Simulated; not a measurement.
## Li: stiffness from a series of strains

```xyz
1
Lattice="0.0000 2.2020 2.2020 2.2020 0.0000 2.2020 2.2020 2.2020 0.0000" Properties=species:S:1:pos:R:3 pbc="T T T"
Li    0.0000    0.0000    0.0000
```

The conventional cell has a = 4.404 Å, b = 4.404 Å, c = 4.404 Å, α = 90.00°, β = 90.00°, γ = 90.00°. Around Li (atom 1) lie 12 Li at 3.11 Å.

The cell is COD entry 9008473, as deposited and not checked against the literature; nothing was relaxed.

Computed with DFT, PBE, all-electron LAPW, scalar-relativistic.

Settings: a Γ-centred 13×13×13 k mesh, Fermi–Dirac smearing of 0.08 eV, basis error target 0.25 meV/atom, no spin polarisation.

The strain is applied along the Cartesian axes of the cell as listed (the other components stay zero). Fractional coordinates are held (clamped ions).

σ is the change of stress from the unstrained cell, whose pressure is -0.67 GPa (positive in compression); in σ tension is positive, so slopes are stress–strain coefficients at that pressure. In a metal the k mesh adds noise.

Only quantities that a quadratic follows smoothly over the whole series are listed; rougher ones are left out.

```
    εzz  σzz (GPa)  σxx (GPa)
-0.0300      -0.39      -0.36
-0.0200      -0.25      -0.24
-0.0100      -0.12      -0.12
 0.0000       0.00       0.00
 0.0200       0.22       0.22
 0.0300       0.33       0.32
```

(1) Fit the series and read off the stiffness at zero strain.

(2) One run, at εzz = 0.0100, is withheld. Predict its row.

Results:

(1) Least-squares fits y = p0 + p1 x + p2 x² to the rows give σzz (GPa): p1 = 11.9, p2 = -34; σxx (GPa): p1 = 11.4, p2 = -20. So C11 = 12 GPa and C12 = 11 GPa, which gives B = (C11 + 2 C12)/3 = 11 GPa.

(2) The fits give 0.12, 0.11; the run gave 0.11, 0.11.

Cost: 7 timed runs behind this needed 1.6 to 1.9 s of wall time each (median 1.7 s), on one thread of Arm Neoverse V2 or Intel Xeon 6975P-C (Granite Rapids). Launch command: `dft run input.yaml --threads 1 --pin off --max-ram 3072MiB --backend cpu --events-out ev --progress --plain --runs-dir out`. The hosts were shared, and the program was a development build.
